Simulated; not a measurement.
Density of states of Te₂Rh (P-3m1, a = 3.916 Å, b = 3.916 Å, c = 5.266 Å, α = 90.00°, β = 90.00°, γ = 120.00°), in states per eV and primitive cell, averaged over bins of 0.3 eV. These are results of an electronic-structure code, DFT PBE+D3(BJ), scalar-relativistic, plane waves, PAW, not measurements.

Cutoff 420 eV; k points 12×12×8 on the computed 3-atom cell (Γ-centred); Gaussian smearing, width 0.10 eV; no spin polarisation.

The cell is relaxed at this level. The states (both spins) are summed by tetrahedra on a 18×18×12 mesh at the self-consistent density. Energies are bin centres; the table starts no lower than −8 eV and ends at 6 eV, or lower where the solved bands end.

It is a metal at this level.

```tsv
E − E_F (eV)	total	Te 5p	Rh 4d	Te 5s	Rh 5s
-5.90	0.56	0.41	0.09	0.01	0.05
-5.60	1.49	1.08	0.27	0.03	0.10
-5.30	3.69	2.71	0.74	0.06	0.15
-5.00	2.29	1.62	0.54	0.06	0.06
-4.70	1.47	0.95	0.43	0.05	0.04
-4.40	1.73	1.05	0.57	0.05	0.05
-4.10	4.25	1.98	2.10	0.06	0.07
-3.80	3.78	1.73	1.87	0.09	0.05
-3.50	2.15	1.05	0.92	0.11	0.05
-3.20	2.87	1.45	1.20	0.09	0.09
-2.90	3.68	1.56	1.88	0.13	0.06
-2.60	3.54	1.30	2.07	0.08	0.03
-2.30	2.77	0.86	1.83	0.03	0.01
-2.00	2.35	0.99	1.26	0.02	0.02
-1.70	5.60	0.87	4.47	0.07	0.12
-1.40	4.14	1.16	2.74	0.08	0.09
-1.10	2.88	1.14	1.61	0.04	0.03
-0.80	2.80	1.38	1.26	0.07	0.03
-0.50	2.37	1.33	0.88	0.07	0.03
-0.20	2.04	1.30	0.61	0.05	0.02
0.10	1.44	1.00	0.34	0.03	0.01
0.40	0.85	0.61	0.18	0.02	0.01
0.70	0.53	0.36	0.12	0.02	0.01
1.00	1.13	0.63	0.39	0.07	0.01
1.30	1.66	0.87	0.61	0.09	0.02
1.60	1.95	1.10	0.66	0.08	0.02
1.90	1.66	1.00	0.50	0.06	0.02
2.20	1.88	1.21	0.51	0.04	0.03
2.50	2.07	1.38	0.52	0.04	0.03
2.80	2.05	1.41	0.50	0.03	0.01
3.10	1.43	1.01	0.35	0.02	0.00
3.40	0.24	0.17	0.06	0.00	0.00
3.70	0.00	0.00	0.00	0.00	0.00
4.00	0.02	0.00	0.00	0.00	0.00
4.30	0.06	0.00	0.00	0.00	0.01
4.60	0.22	0.02	0.00	0.00	0.05
4.90	1.18	0.10	0.02	0.02	0.16
5.20	1.99	0.19	0.05	0.02	0.30
5.50	1.76	0.18	0.03	0.02	0.29
5.80	1.83	0.17	0.03	0.02	0.29
```

The columns after the total are the Löwdin projections on the occupied valence shells of the potentials. The rest of the total lies in shells that are empty in the free atom, which aren't projected, and between the atoms.

Spin-orbit coupling is left out, which matters for the bands of heavy elements.

Cost: 1 run of about 1 core-minutes, on Arm Neoverse V2 (shared hosts).